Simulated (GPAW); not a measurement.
Input of a GPAW 26.7.0 run:

File run.py:

```python
from ase import Atoms
from ase.eos import EquationOfState
from ase.io import Trajectory
from ase.units import GPa
from gpaw import GPAW, PW, setup_paths

setup_paths.insert(0, '.')

atoms = Atoms(['Pt', 'Cu', 'Cu', 'Cu'],
              cell=[[3.71, 0.0, 0.0],
                    [0.0, 3.71, 0.0],
                    [0.0, 0.0, 3.71]],
              scaled_positions=[[0.0, 0.0, 0.0],
                                [0.5, 0.5, 0.0],
                                [0.5, 0.0, 0.5],
                                [0.0, 0.5, 0.5]],
              pbc=True)

traj = Trajectory('eos.traj', 'w')
volumes, energies = [], []
for x in [0.94, 0.96, 0.98, 1.0, 1.02, 1.04, 1.06]:
    a = atoms.copy()
    a.set_cell(atoms.cell * x**(1 / 3), scale_atoms=True)
    calc = GPAW(mode=PW(600),
                xc='PBEsol',
                kpts={'size': (7, 7, 7), 'gamma': True},
                occupations={'name': 'fermi-dirac', 'width': 0.05},
                nbands=45,
                convergence={'density': 1e-05, 'energy': 1e-05},
                maxiter=150,
                txt=f'eos-{x:.2f}.txt')
    a.calc = calc
    energies.append(a.get_potential_energy(force_consistent=True))
    volumes.append(a.get_volume())
    p = -a.get_stress()[:3].mean() / GPa
    calc.write(f'eos-{x:.2f}.gpw')
    traj.write(a)
    print(f'{x:.2f} {volumes[-1]:10.4f} A^3 {energies[-1]:14.6f} eV {p:9.3f} GPa', flush=True)

v0, e0, B = EquationOfState(volumes, energies, eos='birchmurnaghan').fit()
print(f'V0 = {v0:.4f} A^3, E0 = {e0:.6f} eV, B0 = {B / GPa:.2f} GPa')
```

Potentials or basis: PAW data sets generated in the run's folder for this functional, pw.

The run is started by

```bash
$ gpaw-setup -f PBEsol Cu Pt
$ OMP_NUM_THREADS=1 python run.py
```

What does it give for the bulk modulus?

193 GPa.

What does it give for the equilibrium volume?

12.45 Å³/atom.

Predict the pressure derivative of the bulk modulus.

5.2.

Energy against volume, from the lowest point:
```
volume (Å³/atom)  energy (meV/atom)
          12.000              10.58
          12.256               1.81
          12.511               0.00
          12.766               4.34
          13.022              14.10
          13.277              28.59
          13.532              47.26
```

Caveat: with these Cu and Au data sets, volumes or pressures lay over 1.5 % or 2 GPa off other programs in two to four cells of ten. Spin-orbit coupling is left out, which matters for the levels of Pt.

Run time: the PBEsol equation of state behind this (4 atoms in its input) took 2.6 min (wall time) on one thread of Intel Xeon Platinum 8488C (Sapphire Rapids). The host was shared with other jobs.
